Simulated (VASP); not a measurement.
# Cu3Au (Pm-3m) in VASP: single point with r2SCAN

Aim: the single point of Cu3Au with r2SCAN.

Everything below comes from runs of VASP 6.6.1. Logs are shortened: lines on timing, memory, paths and dates and some standing lists are left out, and cuts for length are marked.

**1. The cell of the first run**

Symmetry: Pm-3m, No. 221, cubic system. The conventional cell has a = 3.664 Å, b = 3.664 Å, c = 3.664 Å, α = 90.00°, β = 90.00°, γ = 90.00°. Within 3.4 Å of Au (site symmetry m-3m) lie 12 Cu at 2.59 Å. Within 3.4 Å of Cu (site symmetry 4/mmm) lie 4 Au at 2.59 Å and 8 Cu at 2.59 Å.

**2. Single point, r2SCAN**

The input, INCAR:

```
PREC     = Accurate       # precision mode
ENCUT    = 520            # plane-wave cutoff, eV
EDIFF    = 1E-6           # SCF threshold, eV
ISMEAR   = -1             # smearing method
SIGMA    = 0.05           # smearing width, eV
LREAL    = F              # projectors in reciprocal space
LASPH    = T              # aspherical terms in the spheres
NELM     = 80             # most SCF steps
ALGO     = Normal         # electronic algorithm
ISIF     = 2              # what is computed and relaxed
LWAVE    = F              # write WAVECAR
LCHARG   = F              # write CHGCAR
METAGGA  = R2SCAN         # meta-GGA
LMIXTAU  = T            
NBANDS   = 30             # bands
```

The input, KPOINTS:

```
regular mesh
0
Gamma
  8 8 8
```

The input, POSCAR:

```
Cu3Au
1.0
    3.6636520466      0.0000000000      0.0000000000
    0.0000000000      3.6636520466      0.0000000000
    0.0000000000      0.0000000000      3.6636520466
Au Cu
1 3
Direct
    0.0000000000      0.0000000000      0.0000000000
    0.5000000000      0.5000000000      0.0000000000
    0.5000000000      0.0000000000      0.5000000000
    0.0000000000      0.5000000000      0.5000000000
```

Potentials or basis: VASP PAW PBE potentials, release 64 (Au, Cu).

Started as:

```console
> cat potpaw_PBE.64/Au/POTCAR potpaw_PBE.64/Cu/POTCAR > POTCAR
> mpirun -np 1 vasp_std > vasp.out
```

OUTCAR:

```text
PREC = Accurate
   ENCUT = 520
   EDIFF = 1E-6
   ISMEAR = -1
   LREAL = F
   LASPH = T
   NELM = 80
   ISIF = 2
   METAGGA = R2SCAN

 ion  position               nearest neighbor table
   1  0.000  0.000  0.000-   2 2.59   3 2.59   4 2.59   3 2.59   4 2.59   2 2.59   4 2.59   4 2.59
                             2 2.59   3 2.59   3 2.59   2 2.59
   2  0.500  0.500  0.000-   1 2.59   3 2.59   4 2.59   3 2.59   4 2.59   1 2.59   3 2.59   3 2.59
                             1 2.59   4 2.59   4 2.59   1 2.59
   3  0.500  0.000  0.500-   1 2.59   2 2.59   4 2.59   1 2.59   2 2.59   2 2.59   4 2.59   2 2.59
                             1 2.59   4 2.59   1 2.59   4 2.59
   4  0.000  0.500  0.500-   1 2.59   2 2.59   3 2.59   1 2.59   2 2.59   1 2.59   3 2.59   1 2.59
                             2 2.59   3 2.59   2 2.59   3 2.59

  LATTYP: Found a simple cubic cell.
 ALAT       =     3.6636520466

  Lattice vectors:

 A1 = (   3.6636520466,   0.0000000000,   0.0000000000)
 A2 = (   0.0000000000,   3.6636520466,   0.0000000000)
 A3 = (   0.0000000000,   0.0000000000,   3.6636520466)

Analysis of symmetry for initial positions (statically):
=====================================================================
 Subroutine PRICEL returns:
 Original cell was already a primitive cell.

 Routine SETGRP: Setting up the symmetry group for a
 simple cubic supercell.

 Subroutine GETGRP returns: Found 48 space group operations
 (whereof 48 operations were pure point group operations)
 out of a pool of 48 trial point group operations.

The static configuration has the point symmetry O_h .

Analysis of symmetry for dynamics (positions and initial velocities):
=====================================================================
 Subroutine PRICEL returns:
 Original cell was already a primitive cell.

 Routine SETGRP: Setting up the symmetry group for a
 simple cubic supercell.

 Subroutine GETGRP returns: Found 48 space group operations
 (whereof 48 operations were pure point group operations)
 out of a pool of 48 trial point group operations.

The dynamic configuration has the point symmetry O_h .

 Subroutine INISYM returns: Found 48 space group operations
 (whereof 48 operations are pure point group operations),
 and found     1 'primitive' translations

----------------------------------------------------------------------------------------

                                     Primitive cell

  volume of cell :      49.1748
[... 92 lines left out ...]
   NELM   =     80;   NELMIN=  2; NELMDL= -5     # of ELM steps
   EDIFF  = 0.1E-05   stopping-criterion for ELM
   LREAL  =      F    real-space projection
   EDIFFG = 0.1E-04   stopping-criterion for IOM
   NSW    =      0    number of steps for IOM
   IBRION =     -1    ionic relax: 0-MD 1-quasi-New 2-CG
   NFREE  =      0    steps in history (QN), initial steepest desc. (CG)
   ISIF   =      2    stress and relaxation
   ISYM   =      2    0-nonsym 1-usesym 2-fastsym
   POTIM  = 0.5000    time-step for ionic-motion
   TEBEG  =    0.0;   TEEND  =   0.0 temperature during run
   PSTRESS=    0.0 pullay stress
   NELECT =      44.0000    total number of electrons
   NUPDOWN=      -1.0000    fix difference up-down
   EMIN   =  10.00;   EMAX   =-10.00  energy-range for DOS
   EFERMI =   0.00;   METHOD = LEGACY
   ISMEAR =    -1;   SIGMA  =   0.05  broadening in eV -4-tet -1-fermi 0-gaus
   EFERMI_NEDOS =   21; number of points for ismear=-14 and -15
   IALGO  =     38    algorithm
   IMIX   =      4    mixing-type and parameters
     AMIX     =   0.40;   BMIX     =  1.00
     AMIX_MAG =   1.60;   BMIX_MAG =  1.00
  volume/ion in A,a.u.               =      12.29        82.96
  Fermi-wavevector in a.u.,A,eV,Ry     =   1.577532  2.981103 33.859555  2.488607
  Thomas-Fermi vector in A             =   2.678200
   LORBIT       =      0    0 simple, 1 ext, 2 COOP (PROOUT), +10 PAW based schemes
   METAGGA = R2SCAN    functional components
   LHFCALC =     F    Hartree Fock is set to
   AEXX    =    0.0000 exact exchange contribution
   IVDW    =     0    specifies the selected vdW correction
   LEPSILON=     F    determine dielectric tensor
   LRPA    =     F    only Hartree local field effects (RPA)
 non-spin polarized calculation
  energy-cutoff  :      520.00
  volume of cell :       49.17
 maximum number of plane-waves:      1357
 NGX is ok and might be reduce to    28
   NGX = 13   NGY = 13   NGZ = 13

 number of electron      44.0000069 magnetization

 Free energy of the ion-electron system (eV)
  ---------------------------------------------------
  ext. energy  EPLUGINS =         0.00000000
  ---------------------------------------------------
  free energy    TOTEN  =       -83.14761298 eV

  energy without entropy =      -83.13351608  energy(sigma->0) =      -83.14056453

 E-fermi :   9.1785     XC(G=0): -14.1479

 val. band max:        9.1626301570   @ k =   0.3750   0.3750   0.1250
 cond. band min:       9.1940211885   @ k =   0.2500   0.2500   0.0000
 fundamental gap:      0.0313910315
 Fermi energy:         9.1785443220

 k-point     1 :       0.0000    0.0000    0.0000
  band No.  band energies     occupation
      1      -1.4958      2.00000
      2       1.8620      2.00000
      3       1.8620      2.00000
      4       2.7934      2.00000
      5       2.7934      2.00000
      6       2.7934      2.00000
[... 781 lines left out ...]
     29      21.3877      0.00000
     30      22.0044      0.00000

 [... further k-points ...]

------------------------ aborting loop because EDIFF is reached ----------------------------------------

  FORCE on cell =-STRESS in cart. coord.  units (eV):
  Direction    XX          YY          ZZ          XY          YZ          ZX
  --------------------------------------------------------------------------------------
  -------------------------------------------------------------------------------------
  Total        3.6090902      3.6090902      3.6090902      0.0000000      0.0000000     -0.0000000
  in kB      117.5887198    117.5887198    117.5887198      0.0000000      0.0000000     -0.0000000
  external PRESSURE =     117.5887198 kB  Pullay stress =       0.0000000 kB

 VOLUME and BASIS-vectors are now :
 -----------------------------------------------------------------------------
  energy-cutoff  :      520.00
  volume of cell :       49.17
      direct lattice vectors                 reciprocal lattice vectors
     3.663652047  0.000000000  0.000000000     0.272951685  0.000000000  0.000000000
     0.000000000  3.663652047  0.000000000     0.000000000  0.272951685  0.000000000
     0.000000000  0.000000000  3.663652047     0.000000000  0.000000000  0.272951685

 POSITION                                       TOTAL-FORCE (eV/Angst)
 -----------------------------------------------------------------------------------
      0.00000      0.00000      0.00000         0.000000      0.000000      0.000000
      1.83183      1.83183      0.00000         0.000000      0.000000      0.000000
      1.83183      0.00000      1.83183         0.000000      0.000000      0.000000
      0.00000      1.83183      1.83183         0.000000      0.000000      0.000000
 -----------------------------------------------------------------------------------
    total drift:                                0.000000      0.000000      0.000000

  FREE ENERGIE OF THE ION-ELECTRON SYSTEM (eV)
  ---------------------------------------------------
  free  energy   TOTEN  =       -83.1476129830 eV

  energy  without entropy=      -83.1335160782  energy(sigma->0) =      -83.14056453
```

Wall time 5.8 min (1 thread of Intel Xeon 8259CL, shared host); peak memory 0.2 GiB.

Results:

| Property | Result |
| --- | --- |
| Free energy | -83.1476 eV |
| Pressure | 11.8 GPa |
| Band gap on the k mesh | zero (bands 22 and 23 overlap by 2.57 eV) |

Caveat: the cell stands under pressure; the PAW data sets were made with another functional, which shifts forces and pressure a little; spin-orbit coupling is left out, which moves the levels of the heavy elements.

The gap in the log of VASP goes by the Fermi energy; the results here count the filled bands.